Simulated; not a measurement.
Wanted: the native input for a run.

```yaml
Task: single point
Functional: PBEsol
Potentials_or_basis: built-in PAW
Cutoff: "420 eV (not typed: the program's choice for these potentials)"
k_mesh: 11 × 11 × 4
Occupations: fermi-dirac, width 0.05 eV
Spin: collinear spin, ferromagnetic start
Starting_moments: "[0.0, 0.6, 1.0] μB"
```

Crystal: CuNiAu.

```
CELL_PARAMETERS angstrom
2.74582 0.00000 0.00000
-1.37291 2.37795 0.00000
0.00000 0.00000 6.34098
ATOMIC_POSITIONS crystal
Au 0.33333 0.66667 0.99786
Cu 0.00000 0.00000 0.35092
Ni 0.66667 0.33333 0.65122
```

The cell comes from a database or a generator and needn't be the stable form of this composition.

One way to write it, as run:

input.yaml

```yaml
crystal:
  lattice:
    - [2.7458229106, 0.0, 0.0]
    - [-1.3729114553, 2.3779523948, 0.0]
    - [0.0, 0.0, 6.3409791168]
  atoms:
    - { symbol: Au, position: [0.3333333333, 0.6666666667, 0.997856] }
    - { symbol: Cu, position: [0.0, 0.0, 0.350923], spin: 0.6 }
    - { symbol: Ni, position: [0.6666666667, 0.3333333333, 0.651221], spin: 1.0 }
hamiltonian:
  xc: pbesol
  pseudopotentials: { kind: paw }
magnetization:
  spin_polarized: true
kpoints:
  mp_grid: { grid: [11, 11, 4] }
scf:
  occupations: { method: fermi_dirac, width: 0.05 }
output:
  forces: true
  stress: true
  eigenvalues: true
```

Potentials or basis: built-in PAW.

The run is started by

```console
$ dft run input.yaml --threads 2 --pin off --max-ram 5632MiB --backend cpu --events-out ev --progress --plain --runs-dir out
```

It gave:

```yaml
Pressure: -7.2 GPa
Largest_force: 0.041 eV/Å
Band_gap_on_the_k_mesh: none (metal or under the smearing width)
Net_moment: 0.00 μB per cell
Absolute_moment: 0.00 μB per cell
```

Caveat: the PAW data sets come from PBE, with cores solved anew for the run's functional, which leaves a small shift of forces and pressure; the starting moments weren't kept.

Wall time 36 s on 2 threads of Arm Neoverse V1 (shared host), peak memory 0.7 GiB.
